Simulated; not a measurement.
## CsGeBr3 (R3m) from LDA to hybrids

All numbers come from an electronic-structure code. No magnetic order and no zero-point or thermal motion.

Structure: a 5-atom cell of CsGeBr3 (R3m) from a materials database, at its r2SCAN minimum. The symmetry is R3m (No. 160, trigonal); conventional cell a = 7.957 Å, c = 10.178 Å, 37.20 Å³ an atom. Cs is surrounded by 12 Br at 3.98–4.14 Å; Ge is surrounded by 6 Br at 2.53–3.20 Å; Br is surrounded by 2 Ge at 2.53–3.20 Å and 4 Cs at 3.98–4.14 Å.

```cif
data_structure
_symmetry_space_group_name_H-M 'R3m:H'
_symmetry_Int_Tables_number 160
_cell_length_a 7.9572
_cell_length_b 7.9572
_cell_length_c 10.1775
_cell_angle_alpha 90.000
_cell_angle_beta 90.000
_cell_angle_gamma 120.000
_cell_volume 558.07
loop_
_atom_site_label
_atom_site_type_symbol
_atom_site_symmetry_multiplicity
_atom_site_Wyckoff_symbol
_atom_site_fract_x
_atom_site_fract_y
_atom_site_fract_z
_atom_site_occupancy
Cs1 Cs 3 a 0.33333 0.66667 0.56131 1
Ge1 Ge 3 a 0.00000 0.00000 0.36836 1
Br1 Br 9 b 0.68444 0.84222 0.24093 1
```

Relaxed lattice by functional, symmetry kept:

| functional | k mesh | a (Å) | c (Å) | volume (Å³/atom) |
| --- | --- | --- | --- | --- |
| PBE | 4×4×4 | 8.049 | 10.416 | 38.96 |
| r2SCAN | 4×4×4 | 7.957 | 10.178 | 37.20 |
| PBEsol | 4×4×4 | 7.801 | 9.787 | 34.39 |
| LDA | 4×4×4 | 7.637 | 9.503 | 32.00 |

Band edges at fixed r2SCAN geometry:
```csv
level,k mesh,gap (eV),kind,edges,least direct gap (eV),rough cost
LDA,4×4×4,1.27,direct,T,1.27,10 core-seconds
PBE,4×4×4,1.37,direct,T,1.37,18 core-seconds
PBE+SOC,4×4×4,1.33,direct,T,1.33,60 core-seconds
r2SCAN,4×4×4,1.66,direct,T,1.66,20 core-seconds
HSE06,4×4×4,2.00,direct,T,2.00,9 core-minutes
PBE0,4×4×4,2.65,direct,T,2.65,9 core-minutes
LC-ωPBE,4×4×4 alone,6.32,direct,T,6.32,7 core-minutes
```
PBE: smearing of 0.02 eV; the others have fixed occupations.
Wave cutoffs: 420 eV, 500 eV (r2SCAN).
A mesh marked alone had no extra points solved.
Costs come from shared machines and give only the order; PBE's includes the band path. The runs had 4 threads of Intel(R) Xeon(R) Platinum 8488C (Sapphire Rapids), on a shared host.

The HSE06 gap is direct at T: 2.00 eV. Spin-orbit coupling changes the PBE gap by -0.036 eV, to 1.33 eV.

r2SCAN covers 46 % of the step from PBE to HSE06. For gaps to 0.1 eV, spin-orbit coupling (up to 0.036 eV on PBE's least or direct gap) can be left out. All these functionals give a gap of the same kind, direct.

Only the levels marked +SOC include spin-orbit coupling.

The meshes of the hybrids are coarse, so their gaps aren't converged to the digits shown.
